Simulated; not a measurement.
Relaxed structure of BH3 on the (100) surface of WC, one molecule per 32.9 Å² (the molecule's atoms stand last):

```
CELL_PARAMETERS angstrom
5.66533 0.00000 0.00000
0.00000 5.80381 0.00000
0.00000 0.00000 25.62186
ATOMIC_POSITIONS crystal
C 0.25000 0.00000 0.31223
C 0.25000 0.50000 0.31223
C 0.75000 0.00000 0.31223
C 0.75000 0.50000 0.31223
W 0.00000 0.75000 0.34493
W 0.00000 0.25000 0.34493
W 0.50000 0.75000 0.34493
W 0.50000 0.25000 0.34493
C 0.25000 0.75000 0.41032
C 0.25000 0.25000 0.41032
C 0.75000 0.75000 0.41032
C 0.75000 0.25000 0.41032
W 0.99950 0.50001 0.44307
W 0.99927 0.99999 0.44361
W 0.50049 0.50001 0.44307
W 0.50073 0.99999 0.44361
C 0.24999 0.50004 0.50593
C 0.25000 0.99998 0.51022
C 0.74999 0.49998 0.50861
C 0.74999 0.00000 0.51212
W 0.00261 0.25241 0.54060
W 0.00260 0.74757 0.54059
W 0.49736 0.25242 0.54060
W 0.49737 0.74757 0.54060
B 0.24992 0.50001 0.59875
H 0.25000 0.50027 0.64565
H 0.50111 0.49999 0.59167
H 0.99863 0.50000 0.59165
```

Computed with DFT PBE+D3(BJ), scalar-relativistic, plane waves, PAW. Settings: cutoff 420 eV, Γ-centred mesh 4×3×1 on the computed 28-atom cell, Gaussian smearing of 0.10 eV; no spin polarisation. A dipole correction removes the field between periodic images along c.

The slab and the molecular layer are also computed alone at these places. These parts run without spin polarisation, which overstates interaction and deformation alike where bonds are broken.

**Question.** How does the adsorption energy per molecule split into interaction and deformation?

**Answer.** E_ads = -3.796 eV: interaction of the rigid parts -5.593 eV, deformation of the slab +0.080 eV, deformation of the molecule with its lateral interactions +1.716 eV.

**Question.** How much charge moves across the plane at z = 14.51 Å, midway between slab and molecule?

**Answer.** About 0.18 electrons a cell move up to the molecule; half the integral of |Δρ| is 1.02 e.

**Question.** How does the density difference (whole less rigid parts, positive where electrons gather), summed over the plane, run along c?

**Answer.**
```tsv
z (Å)	Δρ (e/Å)
6.12	-0.001
6.26	-0.001
6.55	-0.001
6.69	-0.002
6.83	-0.002
7.12	-0.002
7.26	-0.001
7.40	0.000
7.54	0.002
7.83	0.009
7.97	0.011
8.11	0.007
8.40	-0.004
8.54	-0.004
8.68	0.000
8.97	0.008
9.11	0.007
9.25	0.003
9.39	-0.002
9.68	-0.007
9.82	-0.004
9.96	0.002
10.25	0.013
10.39	0.014
10.53	0.013
10.82	0.004
10.96	-0.004
11.10	-0.010
11.39	-0.013
11.53	-0.007
11.67	0.005
11.81	0.018
12.10	0.021
12.24	0.016
12.38	0.012
12.67	0.001
12.81	-0.011
12.95	-0.026
13.24	-0.068
13.38	-0.087
13.52	-0.090
13.66	-0.089
13.95	-0.187
14.09	-0.267
14.23	-0.273
14.52	0.060
14.66	0.268
14.80	0.401
15.09	0.399
15.23	0.301
15.37	0.180
15.66	-0.016
15.80	-0.071
15.94	-0.094
16.08	-0.097
16.37	-0.089
16.51	-0.083
16.65	-0.072
16.94	-0.045
17.08	-0.034
17.22	-0.026
17.51	-0.014
17.65	-0.010
17.79	-0.007
17.94	-0.005
18.22	-0.003
18.36	-0.002
18.50	-0.001
18.79	-0.001
18.93	-0.001
```

Wall times, where recorded: PBE+D3(BJ) cell relaxation (2 atoms), 13 s on 4 threads; PBE+D3(BJ) single point (3 runs, 4 to 28 atoms), 2 to 35 s each on 4 threads; PBE+D3(BJ) relaxation (4 runs, 4 to 28 atoms), 77 s to 12 min each on 1 to 4 threads. They ran on Arm Neoverse V1 (where recorded). Launch command of the longest: `dft run input.yaml --threads 4 --pin off --max-ram 12288MiB --backend cpu --events-out ev --progress --plain --runs-dir out`. Each time covers all that its run computed. Some hosts were shared, so the times are rough. The program was a development build.
